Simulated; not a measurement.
**ZrGa₃: a line through a two-coordinate scan**

One table from this session's results is given with a row withheld; the runs are named, their logs left out.

Method: DFT PBE, scalar-relativistic, plane waves, PAW.

1 further run of the same task is left out (set aside as unsound or not needed).

## The system as given

It takes space group I4/mmm (No. 139, tetragonal). Conventional cell: a = 3.917 Å, b = 3.917 Å, c = 9.180 Å, α = 90.00°, β = 90.00°, γ = 90.00°. Zr (site symmetry 4/mmm) has 12 Ga at 2.77 to 3.02 Å as nearest neighbours. Around Ga (site symmetry 4/mmm) lie 4 Zr at 2.77 Å and 8 Ga at 3.02 Å. Around Ga (site symmetry -4m2) lie 8 Ga at 2.77 to 3.02 Å and 4 Zr at 3.02 Å.

Structure file:

```
Zr Ga
1.0
    -1.95838    1.95838    4.59003
     1.95838   -1.95838    4.59003
     1.95838    1.95838   -4.59003
Zr Ga
1 3
Direct
  0.00000 0.00000 0.00000
  0.50000 0.50000 0.00000
  0.75000 0.25000 0.50000
  0.25000 0.75000 0.50000
```

This cell was relaxed beforehand with the same method: volume 17.60 Å³/atom, gap on the mesh none (metal).

## The scan

The energy is mapped over volume and the cell's shape.

- volume per atom: 5 values from 15.49 to 19.72 Å³
- c/a of the conventional cell: 5 values from 2.078 to 2.644

Nothing else is relaxed (symmetry fixes all fractional coordinates). Energies count from the relaxed crystal. Points are written as (first, second).

The first run:

File input.yaml:

```yaml
crystal:
  lattice:
    - [-1.8393135677, 1.8393135677, 4.5789711269]
    - [1.8393135677, -1.8393135677, 4.5789711269]
    - [1.8393135677, 1.8393135677, -4.5789711269]
  atoms:
    - { symbol: Zr, position: [0.0, 0.0, 0.0] }
    - { symbol: Ga, position: [0.5, 0.5, 0.0] }
    - { symbol: Ga, position: [0.75, 0.25, 0.5] }
    - { symbol: Ga, position: [0.25, 0.75, 0.5] }
basis:
  ecutwfc: 420
kpoints:
  mp_grid: { grid: [16, 16, 16] }
hamiltonian:
  xc: pbe
  pseudopotentials: { kind: paw }
scf:
  occupations: { method: gaussian, width: 0.15 }
output:
  forces: true
  stress: true
  eigenvalues: true
```

The run is started by

```bash
$ dft run input.yaml --threads 2 --pin off --max-ram 4096MiB --backend cpu --events-out ev --progress --plain --runs-dir out
```

Steps of the session up to this table: Grid point (15.49 Å³, 2.490); The run at (16.55 Å³, 2.490); Grid point (17.60 Å³, 2.490); Point (18.66 Å³, 2.490); Point (19.72 Å³, 2.490).

One of the session's tables, all rows but one given; the rest of the session is left out.

| volume per atom (Å³) | energy (meV/atom) | slope (meV/atom per Å³) | pressure (GPa) |
| --- | --- | --- | --- |
| 15.49 | 134 | −113 | 18.1 |
| 16.55 | ? | ? | ? |
| 17.60 | 21 | −6 | 0.9 |
| 18.66 | 33 | 26 | −4.2 |
| 19.72 | 74 | 49 | −7.9 |

**Question.** Estimate the row for volume per atom (Å³) = 16.55.

Worked estimate for «energy (meV/atom)». A straight line through the neighbours (15.49, 134) and (17.60, 21) gives 134 + (21 − 134) × (16.55 − 15.49) / (17.60 − 15.49) = 77; a parabola fitted to 3 rows on both sides gives 54.

**Answer.** energy (meV/atom): 50; slope (meV/atom per Å³): −50; pressure (GPa): 8.1. In «energy (meV/atom)» the line misses by +27 and the parabola by +4.

Energies count from the relaxed crystal. Slopes come from the forces (and the stress, where the cell changes), not from differences of energies.

**Reading.** The lowest point of the line is at 17.60 Å³, 21 meV/atom from the zero. A fit to energies and slopes at the lowest point and its two neighbours puts the minimum at 17.768 Å³, with a curvature of about 34 meV/atom per (Å³)². V·d²E/dV² there is about 96 GPa, a bulk modulus under this line's constraint. The well is lopsided: two grid steps out, the energy rises by 113 meV/atom towards smaller values and 52 meV/atom towards larger ones. The highest point computed, at 15.49 Å³, lies 113 meV/atom above the lowest. This is one cut through a surface in two coordinates; the map's lowest point lies off it.

Cost: 7 timed runs behind this (inputs of 4 atoms) needed 29 s to 17 min of wall time each (median 57 s), on 2 threads of Arm Neoverse N1. Among them: PBE single point (5 runs), 29 to 66 s each; PBE cell relaxation, 3.3 min. Each time covers all that its run computed. The hosts were shared, and the program was a development build.
